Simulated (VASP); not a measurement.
# AlHO2 (Pnma) in VASP: single point with PBE

Aim: the single point of AlHO2 with PBE.

Everything below comes from runs of VASP 6.6.1. Logs are shortened: lines on timing, memory, paths and dates and some standing lists are left out, and cuts for length are marked.

## (1) The undisturbed crystal

Symmetry: Pnma, No. 62, orthorhombic system. The conventional cell has a = 9.336 Å, b = 2.818 Å, c = 4.328 Å, α = 90.00°, β = 90.00°, γ = 90.00°. Al (site symmetry m) is surrounded by 6 O at 1.84 to 1.96 Å. H (site symmetry m) is surrounded by 1 O at 0.94 Å. O (site symmetry m) has 1 H at 1.64 Å and 3 Al at 1.84 Å as nearest neighbours. O (site symmetry m) is surrounded by 1 H at 0.94 Å.

## (2) Single point, PBE (ions relaxed at fixed cell)

The input, INCAR:

```
PREC = Accurate ; ENCUT = 520
EDIFF = 1E-6 ; ISMEAR = -1
SIGMA = 0.02 ; LREAL = Auto
LASPH = T ; NELM = 100
ALGO = Fast ; ISIF = 2
LWAVE = F ; LCHARG = F
GGA = PE ; NBANDS = 46
```

The input, KPOINTS:

```
Automatic mesh
0
Gamma
  3 7 5
```

The input, POSCAR:

```
AlHO2
1.0
    9.3360000000      0.0000000000      0.0000000000
    0.0000000000      2.8180000000      0.0000000000
    0.0000000000      0.0000000000      4.3280000000
Al H O
4 4 8
Direct
    0.8583630918      0.2500000000      0.0487648744
    0.1416369082      0.7500000000      0.9512351256
    0.6416369082      0.7500000000      0.5487648744
    0.3583630918      0.2500000000      0.4512351256
    0.0944842600      0.2500000000      0.4213530906
    0.9055157400      0.7500000000      0.5786469094
    0.4055157400      0.7500000000      0.9213530906
    0.5944842600      0.2500000000      0.0786469094
    0.1959535179      0.2500000000      0.6993721247
    0.8040464821      0.7500000000      0.3006278753
    0.3040464821      0.7500000000      0.1993721247
    0.6959535179      0.2500000000      0.8006278753
    0.0548669393      0.2500000000      0.2009168157
    0.9451330607      0.7500000000      0.7990831843
    0.4451330607      0.7500000000      0.7009168157
    0.5548669393      0.2500000000      0.2990831843
```

Potentials or basis: VASP PAW PBE potentials, release 64 (Al, H, O).

The run is started by

```bash
$ cat potpaw_PBE.64/Al/POTCAR potpaw_PBE.64/H/POTCAR potpaw_PBE.64/O/POTCAR > POTCAR
$ mpirun -np 1 vasp_std > vasp.out
```

OUTCAR:

```text
PREC = Accurate
   ENCUT = 520
   EDIFF = 1E-6
   ISMEAR = -1
   LREAL = Auto
   LASPH = T
   NELM = 100
   ISIF = 2
   GGA = PE

 ion  position               nearest neighbor table
   1  0.858  0.250  0.049-  10 1.85  10 1.85  12 1.86  13 1.95  14 1.95  14 1.95   2 3.03   2 3.03
                             3 3.28   3 3.28   3 3.28   3 3.28
   2  0.142  0.750  0.951-   9 1.85   9 1.85  11 1.86  14 1.95  13 1.95  13 1.95   1 3.03   1 3.03
                             4 3.28   4 3.28   4 3.28   4 3.28
   3  0.642  0.750  0.549-  12 1.85  12 1.85  10 1.86  15 1.95  16 1.95  16 1.95   4 3.03   4 3.03
                             1 3.28   1 3.28   1 3.28   1 3.28
   4  0.358  0.250  0.451-  11 1.85  11 1.85   9 1.86  16 1.95  15 1.95  15 1.95   3 3.03   3 3.03
                             2 3.28   2 3.28   2 3.28   2 3.28
   5  0.094  0.250  0.421-  13 1.02
   6  0.906  0.750  0.579-  14 1.02
   7  0.406  0.750  0.921-  15 1.02
   8  0.594  0.250  0.079-  16 1.02
   9  0.196  0.250  0.699-   2 1.85   2 1.85   4 1.86
  10  0.804  0.750  0.301-   1 1.85   1 1.85   3 1.86
  11  0.304  0.750  0.199-   4 1.85   4 1.85   2 1.86
  12  0.696  0.250  0.801-   3 1.85   3 1.85   1 1.86
  13  0.055  0.250  0.201-   5 1.02   1 1.95   2 1.95   2 1.95
  14  0.945  0.750  0.799-   6 1.02   2 1.95   1 1.95   1 1.95
  15  0.445  0.750  0.701-   7 1.02   3 1.95   4 1.95   4 1.95
  16  0.555  0.250  0.299-   8 1.02   4 1.95   3 1.95   3 1.95

  LATTYP: Found a simple orthorhombic cell.
 ALAT       =     2.8180000000
 B/A-ratio  =     1.5358410220
 C/A-ratio  =     3.3129879347

  Lattice vectors:

 A1 = (   0.0000000000,   2.8180000000,   0.0000000000)
 A2 = (   0.0000000000,   0.0000000000,   4.3280000000)
 A3 = (   9.3360000000,   0.0000000000,   0.0000000000)

Analysis of symmetry for initial positions (statically):
=====================================================================
 Subroutine PRICEL returns:
 Original cell was already a primitive cell.

 Routine SETGRP: Setting up the symmetry group for a
 simple orthorhombic supercell.

 Subroutine GETGRP returns: Found  8 space group operations
 (whereof  2 operations were pure point group operations)
 out of a pool of  8 trial point group operations.

The static configuration has the point symmetry S_2 .
 The point group associated with its full space group is D_2h.

Analysis of symmetry for dynamics (positions and initial velocities):
=====================================================================
 Subroutine PRICEL returns:
 Original cell was already a primitive cell.

 Routine SETGRP: Setting up the symmetry group for a
 simple orthorhombic supercell.

 Subroutine GETGRP returns: Found  8 space group operations
 (whereof  2 operations were pure point group operations)
 out of a pool of  8 trial point group operations.

The dynamic configuration has the point symmetry S_2 .
 The point group associated with its full space group is D_2h.

 Subroutine INISYM returns: Found  8 space group operations
 (whereof  2 operations are pure point group operations),
 and found     1 'primitive' translations

----------------------------------------------------------------------------------------

                                     Primitive cell

  volume of cell :     113.8647

  direct lattice vectors                    reciprocal lattice vectors
     9.336000000  0.000000000  0.000000000     0.107112254  0.000000000  0.000000000
     0.000000000  2.818000000  0.000000000     0.000000000  0.354861604  0.000000000
     0.000000000  0.000000000  4.328000000     0.000000000  0.000000000  0.231053604

  length of vectors
     9.336000000  2.818000000  4.328000000     0.107112254  0.354861604  0.231053604

  position of ions in fractional coordinates (direct lattice)
     0.858363092  0.250000000  0.048764874
     0.141636908  0.750000000  0.951235126
     0.641636908  0.750000000  0.548764874
     0.358363092  0.250000000  0.451235126
     0.094484260  0.250000000  0.421353091
     0.905515740  0.750000000  0.578646909
[... 8 lines left out ...]
     0.445133061  0.750000000  0.700916816
     0.554866939  0.250000000  0.299083184

  ion indices of the primitive-cell ions
   primitive index   ion index
                 1           1
                 2           2
                 3           3
                 4           4
                 5           5
                 6           6
[... 8 lines left out ...]
                15          15
                16          16

----------------------------------------------------------------------------------------

 KPOINTS: Automatic mesh

Automatic generation of k-mesh.
 Grid dimensions read from file:
 generate k-points for:    3    7    5

 Generating k-lattice:

  Cartesian coordinates                     Fractional coordinates (reciprocal lattice)
     0.035704085  0.000000000  0.000000000     0.333333333  0.000000000  0.000000000
     0.000000000  0.050694515  0.000000000     0.000000000  0.142857143  0.000000000
     0.000000000  0.000000000  0.046210721     0.000000000  0.000000000  0.200000000

  Length of vectors
     0.035704085  0.050694515  0.046210721

  Shift w.r.t. Gamma in fractional coordinates (k-lattice)
     0.000000000  0.000000000  0.000000000

 Subroutine IBZKPT returns following result:
 ===========================================

 Found     24 irreducible k-points:

 Following reciprocal coordinates:
            Coordinates               Weight
  0.000000  0.000000  0.000000      1.000000
  0.333333  0.000000  0.000000      2.000000
  0.000000  0.142857  0.000000      2.000000
  0.333333  0.142857  0.000000      4.000000
  0.000000  0.285714  0.000000      2.000000
  0.333333  0.285714  0.000000      4.000000
[... 16 lines left out ...]
  0.000000  0.428571  0.400000      4.000000
  0.333333  0.428571  0.400000      8.000000
   k-points           NKPTS =     24   k-points in BZ     NKDIM =     24   number of bands    NBANDS=     46
   number of dos      NEDOS =    301   number of ions     NIONS =     16
   total plane-waves  NPLWV =  53760
   dimension x,y,z NGX =    70 NGY =   24 NGZ =   32
   dimension x,y,z NGXF=   140 NGYF=   48 NGZF=   64
   ions per type =               4   4   8
   NGX,Y,Z   is equivalent  to a cutoff of  12.46, 14.16, 12.29 a.u.
   NGXF,Y,Z  is equivalent  to a cutoff of  24.93, 28.32, 24.58 a.u.
 SYSTEM =  unknown system
   PREC   = accura    normal or accurate (medium, high low for compatibility)
   ISTART =      0    job   : 0-new  1-cont  2-samecut
   ICHARG =      2    charge: 1-file 2-atom 10-const
   ISPIN  =      1    spin polarized calculation?
   LNONCOLLINEAR =      F non collinear calculations
   LSORBIT =      F    spin-orbit coupling
   LASPH  =      T    aspherical Exc in radial PAW
   ENCUT  =  520.0 eV  38.22 Ry    6.18 a.u.  17.36  5.24  8.05*2*pi/ulx,y,z
   NELM   =    100;   NELMIN=  2; NELMDL= -5     # of ELM steps
   EDIFF  = 0.1E-05   stopping-criterion for ELM
   LREAL  =      T    real-space projection
   EDIFFG = 0.1E-04   stopping-criterion for IOM
   NSW    =      0    number of steps for IOM
   IBRION =     -1    ionic relax: 0-MD 1-quasi-New 2-CG
   NFREE  =      0    steps in history (QN), initial steepest desc. (CG)
   ISIF   =      2    stress and relaxation
   ISYM   =      2    0-nonsym 1-usesym 2-fastsym
   POTIM  = 0.5000    time-step for ionic-motion
   TEBEG  =    0.0;   TEEND  =   0.0 temperature during run
   PSTRESS=    0.0 pullay stress
   NELECT =      64.0000    total number of electrons
   NUPDOWN=      -1.0000    fix difference up-down
   EMIN   =  10.00;   EMAX   =-10.00  energy-range for DOS
   EFERMI =   0.00;   METHOD = LEGACY
   ISMEAR =    -1;   SIGMA  =   0.02  broadening in eV -4-tet -1-fermi 0-gaus
   EFERMI_NEDOS =   21; number of points for ismear=-14 and -15
   IALGO  =     68    algorithm
   IMIX   =      4    mixing-type and parameters
     AMIX     =   0.40;   BMIX     =  1.00
     AMIX_MAG =   1.60;   BMIX_MAG =  1.00
  volume/ion in A,a.u.               =       7.12        48.02
  Fermi-wavevector in a.u.,A,eV,Ry     =   1.351051  2.553116 24.835248  1.825339
  Thomas-Fermi vector in A             =   2.478505
   LORBIT       =      0    0 simple, 1 ext, 2 COOP (PROOUT), +10 PAW based schemes
   GGA     = PE    functional components
   LHFCALC =     F    Hartree Fock is set to
   AEXX    =    0.0000 exact exchange contribution
   IVDW    =     0    specifies the selected vdW correction
   LEPSILON=     F    determine dielectric tensor
   LRPA    =     F    only Hartree local field effects (RPA)
 non-spin polarized calculation
 RMM-DIIS sequential band-by-band and
  energy-cutoff  :      520.00
  volume of cell :      113.86
 maximum number of plane-waves:      3088
 NGX is ok and might be reduce to    70
   NGX = 35   NGY = 11   NGZ = 17

 number of electron      64.0000019 magnetization

 Free energy of the ion-electron system (eV)
  ---------------------------------------------------
  ext. energy  EPLUGINS =         0.00000000
  ---------------------------------------------------
  free energy    TOTEN  =      -104.66350508 eV

  energy without entropy =     -104.66350508  energy(sigma->0) =     -104.66350508

 E-fermi :   5.2692     XC(G=0): -11.3405

 val. band max:        4.7953730240   @ k =   0.0000   0.0000   0.0000
 cond. band min:      11.1273769189   @ k =   0.0000   0.0000   0.0000
 fundamental gap:      6.3320038949
 Fermi energy:         5.2692171233

 k-point     1 :       0.0000    0.0000    0.0000
  band No.  band energies     occupation
      1     -15.0917      2.00000
      2     -14.6069      2.00000
      3     -13.8572      2.00000
      4     -13.1290      2.00000
      5     -12.1483      2.00000
      6     -12.0764      2.00000
[... 36 lines left out ...]
     43      18.0903      0.00000
     44      18.1996      0.00000
[... 1039 lines left out ...]
      3     -13.2834      2.00000
      4     -13.2753      2.00000
      5     -11.8047      2.00000
      6     -11.7802      2.00000
[... 36 lines left out ...]
     43      17.4750      0.00000
     44      17.5585      0.00000
 [bands above 44 left out]

------------------------ aborting loop because EDIFF is reached ----------------------------------------

  FORCE on cell =-STRESS in cart. coord.  units (eV):
  Direction    XX          YY          ZZ          XY          YZ          ZX
  --------------------------------------------------------------------------------------
  -------------------------------------------------------------------------------------
  Total        7.4637886      7.7037212      7.1204069      0.0000000     -0.0000000      0.0000000
  in kB      105.0221323    108.3981965    100.1904466      0.0000000     -0.0000000      0.0000000
  external PRESSURE =     104.5369251 kB  Pullay stress =       0.0000000 kB

 VOLUME and BASIS-vectors are now :
 -----------------------------------------------------------------------------
  energy-cutoff  :      520.00
  volume of cell :      113.86
      direct lattice vectors                 reciprocal lattice vectors
     9.336000000  0.000000000  0.000000000     0.107112254  0.000000000  0.000000000
     0.000000000  2.818000000  0.000000000     0.000000000  0.354861604  0.000000000
     0.000000000  0.000000000  4.328000000     0.000000000  0.000000000  0.231053604

 POSITION                                       TOTAL-FORCE (eV/Angst)
 -----------------------------------------------------------------------------------
      8.01368      0.70450      0.21105         0.029453      0.000000     -0.000535
      1.32232      2.11350      4.11695        -0.029453     -0.000000      0.000535
      5.99032      2.11350      2.37505        -0.029453      0.000000     -0.000535
      3.34568      0.70450      1.95295         0.029453      0.000000      0.000535
      0.88211      0.70450      1.82362         0.019737      0.000000      0.064005
      8.45389      2.11350      2.50438        -0.019737      0.000000     -0.064005
[... 8 lines left out ...]
      4.15576      2.11350      3.03357         0.011860     -0.000000     -0.054659
      5.18024      0.70450      1.29443        -0.011860      0.000000      0.054659
 -----------------------------------------------------------------------------------
    total drift:                                0.000000     -0.000000      0.000000

  FREE ENERGIE OF THE ION-ELECTRON SYSTEM (eV)
  ---------------------------------------------------
  free  energy   TOTEN  =      -104.6635050754 eV

  energy  without entropy=     -104.6635050754  energy(sigma->0) =     -104.66350508
```

Wall time 2.6 min (1 thread of Intel Xeon Platinum 8488C (Sapphire Rapids), shared host); peak memory 0.26 GiB.

Results:

```
Free energy            : -104.6635 eV
Pressure               : 10.5 GPa
Largest force          : 0.067 eV/Å
Band gap on the k mesh : 6.33 eV, direct
```

Forces in eV/Å, atoms in the order of the input:
```
Al   0.029  0.000 -0.001
Al  -0.029  0.000  0.001
Al  -0.029  0.000 -0.001
Al   0.029  0.000  0.001
H    0.020  0.000  0.064
H   -0.020  0.000 -0.064
H   -0.020  0.000  0.064
H    0.020  0.000 -0.064
O    0.009  0.000 -0.013
O   -0.009  0.000  0.013
O   -0.009  0.000 -0.013
O    0.009  0.000  0.013
O   -0.012  0.000 -0.055
O    0.012  0.000  0.055
O    0.012  0.000 -0.055
O   -0.012  0.000  0.055
```

Levels at points of the mesh, in eV from the valence-band top:
| k point | band 28 | band 29 | band 30 | band 31 | band 32 | band 33 | band 34 | band 35 | band 36 | band 37 |
| --- | --- | --- | --- | --- | --- | --- | --- | --- | --- | --- |
| (0.00, 0.00, 0.00) | -0.58 | -0.46 | -0.13 | -0.10 | 0.00 | 6.33 | 8.94 | 8.98 | 9.37 | 9.52 |

Caveat: an odd mesh through Γ misses points on the zone boundary, where band edges often lie.
